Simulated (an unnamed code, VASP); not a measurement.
## SbPt: VASP beside the unnamed code

File INCAR:

```
SYSTEM = SbPt
PREC = Accurate ; ENCUT = 520
EDIFF = 1E-7 ; ISMEAR = -1
SIGMA = 0.05 ; LREAL = .False.
LASPH = .True. ; NELM = 100
ALGO = Normal ; ISIF = 2
LWAVE = .False. ; LCHARG = .False.
GGA = PE ; NBANDS = 23
```

Contents of KPOINTS:

```
Automatic mesh
0
Gamma
  8 8 5
  0 0 0
```

The input POSCAR:

```
SbPt
1.0
    4.0923481601      0.0000000000      0.0000000000
   -2.0461740801      3.5440774678      0.0000000000
    0.0000000000      0.0000000000      5.4332874844
Pt Sb
2 2
Direct
    0.0000000000      0.0000000000      0.5000000000
    0.0000000000      0.0000000000      0.0000000000
    0.6666666667      0.3333333333      0.7500000000
    0.3333333333      0.6666666667      0.2500000000
```

File input.yaml:

```yaml
crystal:
  lattice:
    - [4.0923481601, 0.0, 0.0]
    - [-2.0461740801, 3.5440774678, 0.0]
    - [0.0, 0.0, 5.4332874844]
  atoms:
    - { symbol: Pt, position: [0.0, 0.0, 0.5] }
    - { symbol: Pt, position: [0.0, 0.0, 0.0] }
    - { symbol: Sb, position: [0.6666666667, 0.3333333333, 0.75] }
    - { symbol: Sb, position: [0.3333333333, 0.6666666667, 0.25] }
hamiltonian:
  xc: pbe
  pseudopotentials: { kind: paw }
kpoints:
  mp_grid: { grid: [8, 8, 5] }
scf:
  occupations: { method: fermi_dirac, width: 0.05 }
output:
  forces: true
  stress: true
  eigenvalues: true
```

Change from the starting cell: volume scaled by 0.98.

Alike in both runs: task single point; functional PBE; k mesh 8 × 8 × 5; occupations fermi-dirac, width 0.05 eV; no spin polarisation.

```csv
,VASP,unnamed code
version,VASP 6.6.1,unnamed code
potentials or method,"VASP PAW PBE potentials, release 64 (Pt, Sb)",unnamed-code PAW
plane-wave cutoff (eV),520,420
valence electrons in the cell,30,66
```

VASP gave:

| Item | Value |
| --- | --- |
| gap on the k mesh at the Fermi level (eV) | none |
| pressure (GPa) | 12.7 |
| largest component of the traceless stress (GPa) | 0.43 |

Question: What did the unnamed code give for the same quantities?

Answer: gap on the k mesh at the Fermi level (eV): none; pressure (GPa): 13.1; largest component of the traceless stress (GPa): 0.43.

A gap of «none» marks a metal or a gap that the smearing closes. The two sets of potentials don't hold the same shells in valence.

The runs have no spin-orbit coupling, so splittings on Pt, Sb are missing.

Run times:

- unnamed code: 1.9 s of wall time on 2 threads of an Arm Neoverse V2, started by `dft run input.yaml --threads 2 --pin off --max-ram 5120MiB --backend cpu --events-out ev --progress --plain --runs-dir out`.

Each run was timed once on a shared host, so it is rough. A time includes anything else that the run computed. The unnamed code was a development build.
